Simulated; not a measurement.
## TiOF$_{2}$: do energies and stresses tell the same story?

Computed with an electronic-structure code, DFT PBE, scalar-relativistic, plane waves, PAW.

Plane waves to 420 eV, a k mesh through Γ of 8×8×8 on the computed 4-atom cell and Gaussian smearing (0.02 eV); no spin polarisation.

Relaxed cell: P4/mmm, a = 3.946 Å, b = 3.946 Å, c = 3.688 Å, α = 90.00°, β = 90.00°, γ = 90.00°, 4 atoms in the primitive cell. Whether it is the stable form of this composition wasn't checked.

Energies at zero smearing and pressures from the stress tensor, at volumes with shape and atoms relaxed:
```
V (Å³/atom) E − E(first) (meV/atom) P (GPa)
     12.633                     0.00    21.42
     13.064                   -48.21    14.64
     13.494                   -79.63     8.91
     13.925                   -96.89     4.08
     14.356                  -102.21    -0.02
     14.786                   -97.43    -3.46
     15.217                   -84.13    -6.36
     15.791                   -55.50    -9.53
```

Task: Check P = −dE/dV between neighbouring volumes, and get the bulk modulus from the pressures alone.

Result: With 1 eV/Å³ = 160.2 GPa:
```csv
middle V (Å³/atom),−ΔE/ΔV (GPa),mean P (GPa)
12.848,17.935,18.032
13.279,11.688,11.777
13.710,6.424,6.496
14.140,1.978,2.032
14.571,-1.777,-1.738
15.002,-4.949,-4.911
15.504,-7.988,-7.944
```

The two differ by 0.10 GPa at most. The mean of two end pressures misses the average over a step by about ΔV² P″/12, up to 0.09 GPa here; with that taken off 0.02 GPa remains. Around V = 14.356 Å³/atom, the two neighbours give B = −V ΔP/ΔV = 14.356 × 7.54 / 0.861 = 125.7 GPa, against B0 = 124.6 GPa from the Birch–Murnaghan fit of the energies.

A ferromagnetic start lost its moments in a first run, so spin was left out; other magnetic orders weren't tried.

Cost: 9 runs of about 2.1 core-minutes in all, on Intel Xeon 6975P-C (Granite Rapids) (shared hosts).